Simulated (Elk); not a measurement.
## InRh: equation of state with RPBE+D3

The system is InRh.

```
CELL_PARAMETERS angstrom
3.19600 0.00000 0.00000
0.00000 3.19600 0.00000
0.00000 0.00000 3.19600
ATOMIC_POSITIONS crystal
In 0.50000 0.50000 0.50000
Rh 0.00000 0.00000 0.00000
```

| Quantity | Value |
| --- | --- |
| Program | Elk 11.2.3 (patched build) |
| Task | equation of state |
| Functional | RPBE |
| Dispersion | D3 |
| Potentials or basis | APW+lo converged |
| rgkmax | 10 |
| k mesh | 6 × 6 × 6 |
| Occupations | fermi-dirac, width 0.05 eV |
| Spin | no spin polarisation |
| Muffin-tin radii | In 2.45, Rh 2.45 bohr |
| gmaxvr | 20 |
| lmaxapw | 10 |
| lmaxo | 8 |
| nrmtscf | 1.5 |
| nxlo | 2 |
| lorbcnd | yes |
| nempty | 8 |
| epspot | 1e-06 |
| epsengy | 1e-05 |
| maxscl | 120 |
| tforce | yes |

```
Equilibrium volume                      : 16.88 Å³/atom
Bulk modulus                            : 140 GPa
Pressure derivative of the bulk modulus : 5.2 (rough: it moves with the points fitted)
```

Energy against volume, from the lowest point:
| volume (Å³/atom) | energy (meV/atom) |
| --- | --- |
| 15.343 | 73.97 |
| 15.670 | 43.79 |
| 15.996 | 22.20 |
| 16.323 | 8.19 |
| 16.649 | 1.09 |
| 16.976 | 0.00 |
| 17.302 | 4.16 |

Wall time 3.6 min on 2 threads of Intel(R) Xeon(R) Platinum 8488C (Sapphire Rapids), with other jobs on the host.

Zero-point motion and thermal expansion aren't in these numbers.
